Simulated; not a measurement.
# Calculated with an electronic-structure code: LaB2C2, settings compared

The input file (plane waves):

```yaml
crystal:
  lattice:
    - [5.485612, 0.0, 0.0]
    - [0.0, 5.485612, 0.0]
    - [0.0, 0.0, 4.019972]
  atoms:
    - { symbol: La, position: [0.0, 0.0, 0.0] }
    - { symbol: La, position: [0.5, 0.5, 0.0] }
    - { symbol: B, position: [0.3613, 0.8613, 0.5] }
    - { symbol: B, position: [0.1387, 0.3613, 0.5] }
    - { symbol: B, position: [0.6387, 0.1387, 0.5] }
    - { symbol: B, position: [0.8613, 0.6387, 0.5] }
    - { symbol: C, position: [0.1601, 0.6601, 0.5] }
    - { symbol: C, position: [0.3399, 0.1601, 0.5] }
    - { symbol: C, position: [0.8399, 0.3399, 0.5] }
    - { symbol: C, position: [0.6601, 0.8399, 0.5] }
  symmetry: { tolerance: 0.0003 }
kpoints:
  mp_grid: { grid: [4, 4, 5], shift: [0, 0, 0] }
magnetization:
  spin_polarized: false
scf:
  occupations: { method: fermi_dirac }
hamiltonian:
  pseudopotentials: { kind: paw }
  xc: pbesol
basis:
  ecutwfc: 420
output:
  forces: true
  stress: true
  eigenvalues: true
  write_density: true
  write_potential: true
  elf: true
  volumetric_format: npy
```

Run with:

```bash
dft run input.yaml --threads 1 --pin off --max-ram 2560MiB --backend cpu --events-out ev --progress --plain --runs-dir out
```

Origin of the cell: a database entry, scaled a little.

The smearing width isn't typed, so it takes its default of 0.1 eV.

Output of this run (shortened):

```
Pseudopotentials: kind: paw
Pseudopotential: La, paw, valence charge 11, recommended cutoff 420 eV (normal), La.paw
Pseudopotential: B, paw, valence charge 3, recommended cutoff 420 eV (normal), B.paw
Pseudopotential: C, paw, valence charge 4, recommended cutoff 420 eV (normal), C.paw
Functional definition: PBEsol
  exchange = pbesol_x
  correlation = pbesol_c
Crystal: 10 atoms, lattice volume = 120.969 Å³
Basis set: ecut = 420 eV, 2385 PW (Γ), exchange–correlation on 80×80×54 points (8 copies of the dense FFT grid, shifted against one another)
Bands: 35, of which v1, the nominal top of the filled ones, is band 25 counted from 1 (24 counted from 0)
Symmetry: 16 space group operations
Space group: P4/mbm (ITA 127), of the structure as read, at distance tolerance 1.5e-3 Å
k-points: 18 of 80
[… 8 lines left out …]
Initial density: superposition of atomic densities (neutral atoms: chi_scale 0, normalization atom), corrected by the library's trained network
Functional: x = pbesol(κ = 0.804, μ = 0.123457), c = pbesol(β = 0.046)
SCF iter   1: F=—  HF=-13924.427469 eV  Δρ=5.49e-3  dr2=4.80e-2
SCF iter   2: F=—  HF=-13924.415402 eV  Δρ=2.09e-3  dr2=7.75e-3
SCF iter   3: F=—  HF=-13924.413889 eV  Δρ=6.58e-4  dr2=8.83e-4
SCF iter   4: F=—  HF=-13924.413726 eV  Δρ=1.57e-4  dr2=5.76e-5
SCF iter   5: F=—  HF=-13924.413679 eV  Δρ=4.90e-5  dr2=6.17e-6
SCF iter   6: F=—  HF=-13924.413678 eV  Δρ=1.42e-5  dr2=3.93e-7
SCF iter   7: F=-13924.413678 eV  HF=-13924.413678 eV  Δρ=3.79e-6  dr2=2.30e-8
SCF 1 converged in 7 iterations: F = -13924.413678 eV  dr2 = 2.30e-8
SCF converged after 7 iterations
Free energy (F): -13924.413678 eV
Harris-Foulkes:  -13924.413678 eV  (|F-HF|=3.31e-9)
Internal energy: -13924.336488 eV  (E = F + TS)
E sigma→0 (E₀):  -13924.375083 eV
Entropy (-TS):   -0.077190 eV (-7.719 meV/atom)
Fermi energy:    11.511188 eV
--- Per-component energies (eV) ---
  E_band       = 28.807102
  E_kinetic    = 931.529868
  E_local      = -1030.545828  (includes V_loc(G=0)·N_el)
  E_nonlocal   = 347.706473
  E_hartree    = 316.044797
  E_xc         = -595.011416
  E_vxc        = -683.749779  (∫ρ·V_xc dr)
  E_paw        = -11340.921218  (= ΣΔE_a)
  E_vpaw       = -168.221706  (= ΣTr[D̂ρ^β])
  E_aug_tail   = 0.000016  (compensation charges beyond the density's cutoff)
  E_ewald      = -2553.621444
  E_core_change = 0.482265  (= ΣΔE_core)
  E_smearing   = -0.077190  (= −TS)
  Σ components = -13924.413678   (vs F -13924.413678, Δ=0.00e0)
--- Forces (eV/Å), atoms counted from 1 ---
  atom   1  La     0.000000     0.000000     0.000000
  atom   2  La     0.000000    -0.000000     0.000000
[… 3 lines left out …]
  atom   6  B      0.011981    -0.011981     0.000000
  atom   7  C      0.028460     0.028460     0.000000
  atom   8  C     -0.028460     0.028460     0.000000
  atom   9  C     -0.028460    -0.028460     0.000000
  atom  10  C      0.028460    -0.028460     0.000000
  max |Σ_I F_I| component: 1.39e-17 eV/Å
--- Stress (GPa, compression-positive) ---
      -11.755774       0.000000       0.000000
        0.000000     -11.755774       0.000000
        0.000000       0.000000      -7.447822
  P = ⅓ Tr σ = -10.3198 GPa (-103.198 kbar)
```

The same input was run again with these changes:

1. `magnetization` { spin_polarized: false } → { spin_polarized: true } (starts: small); `scf.occupations.method` fermi_dirac → cold; `scf.occupations.width` default → 0.2; `scf.mixing.preconditioner` default → resta; typed moments: La1 0.2, La2 0.2, B3 0.2, B4 0.2, B5 0.2, B6 0.2, C7 0.2, C8 0.2, C9 0.2, C10 0.2
2. `scf.n_extra_bands` default → 4; `hamiltonian.hubbard` default → { sites: [{ species: La, l: f, u_eff: 4.0 }], double_counting: amf }
3. `hamiltonian.dispersion` default → d3bjatm; `basis.ecutwfc` 420 → "800 eV"

```
 run        end  SCF iterations  P (GPa)  max force component (eV/Å)  gap on mesh (eV)  moment (μB)  ΔE(σ→0) (meV/atom)
base  converged               7   -10.32                       0.028              none            –                   0
   1  converged              15   -10.35                       0.033                 –         0.00                0.29
   2  converged               9   -10.33                       0.029              none            –                   –
   3  converged               7   -12.93                       0.030              none            –                   –
```

Energies are compared only where functional, datasets, charge and starting cell are the same.

Caveats of the base run: no spin-orbit coupling, though heavy elements are present; the k mesh is coarse if the cell is a metal.

Run 1: a starting moment was lost; wide smearing.

The base run took 8.7 s of wall time on 1 CPU thread(s) of a shared host, from the program's own first density.
